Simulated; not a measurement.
## What moves the pressure of LaTe?

```xyz
2
Lattice="0.0000 3.2471 3.2471 3.2471 0.0000 3.2471 3.2471 3.2471 0.0000" Properties=species:S:1:pos:R:3 pbc="T T T"
La    0.0000    0.0000    0.0000
Te    3.2471    3.2471    3.2471
```

Atoms are numbered in the order listed.

Structure from Materials Project entry mp-1560 (possibly hypothetical), not relaxed further.

Method: DFT, r2SCAN, all-electron LAPW, scalar-relativistic.

The runs use a Γ-centred 9×9×9 k mesh, Fermi–Dirac smearing of 0.05 eV, basis error target 1 meV/atom, no spin polarisation.

Spin–orbit coupling is off unless a change turns it on.

In this reference run the pressure is 0.0 GPa (positive in compression). Each change below is made alone, on the same k mesh, with fractional coordinates held unless an atom is moved; x, y and z are the Cartesian axes.

(1) Order the changes by the shift of the pressure, most negative first.
A. no relativity
B. functional lda
C. volume scaled by 0.97
D. volume scaled by 1.03
E. functional pbe
F. functional pbesol

Results:

(1) B (-3.9 GPa), F (-2.7 GPa), D (-1.6 GPa), E (-0.2 GPa), C (+1.9 GPa), A (+2.5 GPa).

Time and hardware: 7 timed runs behind this (inputs of 2 atoms) took 14 to 24 s of wall time each (median 16 s), on one thread of Arm Neoverse V1 (where recorded). Some hosts were shared with other jobs. The program was a development build.
